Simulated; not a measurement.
Crystal: Ga2O3.

```
Ga O
1.0
     2.58793    1.46547    4.36517
    -2.35919    1.54186    4.21337
     0.18053   -3.38036    4.40910
Ga O
4 6
Direct
  0.32497 0.37031 0.35198
  0.14725 0.14440 0.13974
  0.64084 0.65814 0.63337
  0.84656 0.85934 0.85638
  0.55723 0.95958 0.24782
  0.24925 0.55421 0.94763
  0.95847 0.24755 0.54997
  0.44957 0.04090 0.75391
  0.74629 0.43623 0.08054
  0.07956 0.72935 0.43867
```

Program: an electronic-structure code. Alike in all runs: potentials or basis built-in PAW; no spin polarisation; cell as given; smearing fermi-dirac 0.05 eV. Hardware: 4 threads of Arm Neoverse V2, on a shared host.

Order these runs on this cell by their wall time, lowest first.
A. task single point; level PBE; k mesh 4 × 4 × 4; cutoff (eV) 420
B. task single point; level PBE; k mesh 7 × 7 × 6; cutoff (eV) 250
C. task band structure; level r2SCAN; k mesh 7 × 7 × 6; cutoff (eV) 500; points for each segment of the path 10

A (7.4 s), B (20 s), C (77 s).

Caveats: the cutoff lies under the one recommended for these potentials (some runs).
